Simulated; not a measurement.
Which way does AlN + YP ⇌ AlP + YN run?

Plane-wave DFT with scalar-relativistic PAW potentials, cutoff 420 eV, Γ-centred meshes chosen by cell and gap, Gaussian smearing with energies taken to zero width. Every cell was relaxed (cell and atoms) in a run of its own, within the symmetry of its start. Functional: PBE.

Total energies hold large constants for each element; a whole number of eV per atom of each element is taken off below, which cancels in a balanced reaction.

| compound | lowest structure computed | structures tried | V (Å³/atom) | gap on mesh (eV) | E (eV per formula unit, common shift removed) |
| --- | --- | --- | --- | --- | --- |
| AlN | P6_3mc | 4 | 10.65 | 4.03 | -2.2540 |
| YP | Fm-3m | 2 | 22.79 | 0.00 | -2.6854 |
| AlP | F-43m | 5 | 20.88 | 1.63 | -0.4433 |
| YN | Fm-3m | 5 | 14.76 | 0.21 | -3.0810 |

Work out the reaction energy at 0 K.

ΔE = E(AlP) + E(YN) − E(AlN) − E(YP) = 1.415 eV, or 137 kJ per mole of reaction (354 meV/atom). The left side is lower: Al takes N and Y takes P. Pauling's electronegativities (Y 1.22, Al 1.61; N 3.04, P 2.19) would pair Y with N, the most ionic bond; the result goes the other way, so matching of sizes, lattice energies or covalent bonding outweigh it. All four are computed as solids; where they are solids at ordinary conditions entropy changes little. A lower structure that wasn't tried would shift the value, and mixed crystals may lie lower than either side.

Timing: 4 timed runs behind this (PBE cell relaxation; inputs of 2 to 4 atoms) needed 3.9 to 13 s of wall time each, on 1 to 4 threads of various Arm Neoverse and Intel Xeon processors. Launch command of the longest: `dft run input.yaml --threads 1 --pin off --max-ram 2560MiB --backend cpu --events-out ev --progress --plain --runs-dir out`. The hosts were shared, and the program was a development build.
